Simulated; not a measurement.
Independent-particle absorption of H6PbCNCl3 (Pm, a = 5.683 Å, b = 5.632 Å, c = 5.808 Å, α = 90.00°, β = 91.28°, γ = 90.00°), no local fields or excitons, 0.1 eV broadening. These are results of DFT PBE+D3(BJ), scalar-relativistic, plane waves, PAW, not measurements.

Settings: cutoff 420 eV, Γ-centred mesh 4×4×4 on the computed 12-atom cell, Gaussian smearing of 0.02 eV; no spin polarisation. The spectrum is summed on a 6×6×6 mesh.

```xyz
12
Lattice="5.6825 0.0000 0.0646 0.0000 5.6319 0.0000 0.0632 0.0000 5.8075" Properties=species:S:1:pos:R:3 pbc="T T T"
H     5.3097    2.8159    4.5026
H     4.5822    1.9168    0.0951
H     4.5822    3.7151    0.0951
H     1.3906    1.9729    5.8860
H     1.3906    3.6590    5.8860
H     0.7397    2.8159    1.3823
Pb    2.7533    0.0000    2.8963
C     5.1819    2.8159    5.5879
N     0.7820    2.8159    0.3494
Cl    2.5225    0.0000    5.7572
Cl    2.4384    2.8159    3.1342
Cl    5.5506    0.0000    2.5685
```

```tsv
photon energy (eV)	ε2,zz
0.0	0.00
0.4	0.00
0.8	0.00
1.2	0.00
1.6	0.00
2.0	0.00
2.4	0.01
2.8	0.80
3.2	1.52
3.6	3.05
4.0	2.71
4.4	2.84
4.8	3.98
5.2	3.81
5.6	2.77
6.0	2.21
6.4	1.77
6.8	1.70
7.2	1.54
7.6	1.52
8.0	1.87
8.4	2.36
8.8	1.79
9.2	2.23
9.6	1.99
10.0	3.24
10.4	2.96
10.8	3.41
11.2	2.51
11.6	2.67
12.0	2.30
12.4	2.28
12.8	2.23
13.2	2.05
13.6	2.18
14.0	1.35
```

The strongest peak lies near 5.0 eV. ε∞ (xx, yy, zz) = 4.1, 4.1, 3.9.

Cost: 1 run of about 8.9 core-minutes, on Arm Neoverse V2 (shared hosts).